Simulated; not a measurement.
Runs of the unnamed code on Pd. The structure is cubic, space group Im-3m (No. 229). Conventional cell: a = 3.145 Å, b = 3.145 Å, c = 3.145 Å, α = 90.00°, β = 90.00°, γ = 90.00°. Pd (site symmetry m-3m) has 8 Pd at 2.72 Å as nearest neighbours. This isn't the form of Pd at room conditions, which is fcc.

```csv
task,level,potentials or basis,spin,k mesh,cutoff (eV),smearing,basis error allowed,gap on the mesh (eV),pressure (GPa)
single point,PBE,"all-electron LAPW, scalar-relativistic",off,12 × 12 × 12,273,gaussian 0.1 eV,0.001 eV/atom,none,-1.3
electron localisation function,PBEsol+D4,all-electron PAW datasets made for the crystal,off,12 × 12 × 12,280,fermi-dirac 0.02 eV,-,none,(a)
single point,PBE,"all-electron LAPW, scalar-relativistic",off,12 × 12 × 12,273,gaussian 0.02 eV,0.001 eV/atom,none,-1.3
band structure,RPBE+D3(BJ),"all-electron LAPW, relativistic spinors","SOC, no magnetisation",9 × 9 × 9,273,methfessel-paxton 0.1 eV,0.001 eV/atom,-,-36.4
atomic charges,LDA,"all-electron LAPW, relativistic spinors","SOC, no magnetisation",9 × 9 × 9,273,gaussian 0.05 eV,0.001 eV/atom,none,-15.4
```

Alike in all rows: cell the cell as VASP's run set it.

**Question.** Estimate the missing entries.

**Answer.** (a) -12.8.

Caveats: pairwise dispersion overbinds metals, which lowers pressure and volume (some runs); the k mesh is thin for a metal, which can move the energy by tens of meV per atom (some runs); the pressure on the cell as given is tens of GPa (some runs); so large a pressure means that the cell lies far from this level's equilibrium, or that cutoff or potentials fall short (some runs).

A k mesh can miss the band edges, and rows without SOC leave out spin-orbit coupling on Pd.

A gap of «none» marks a metal or a gap under the smearing width.

The runs don't all hold the same shells in valence.

Run times: 5 timed runs behind this needed 6.1 to 66 s of wall time each (median 13 s), on one thread of Intel Xeon at 2.7 GHz. Among them: PBE single point (2 runs), 12 to 13 s each; RPBE+D3(BJ) band structure with spin-orbit coupling, 66 s. Launch command: `dft run input.yaml --threads 1 --pin off --max-ram 3072MiB --backend cpu --events-out ev --progress --plain --runs-dir out`. The times give a sense of scale, and aren't a controlled comparison. The hosts were shared with other jobs. The unnamed code was a development build.
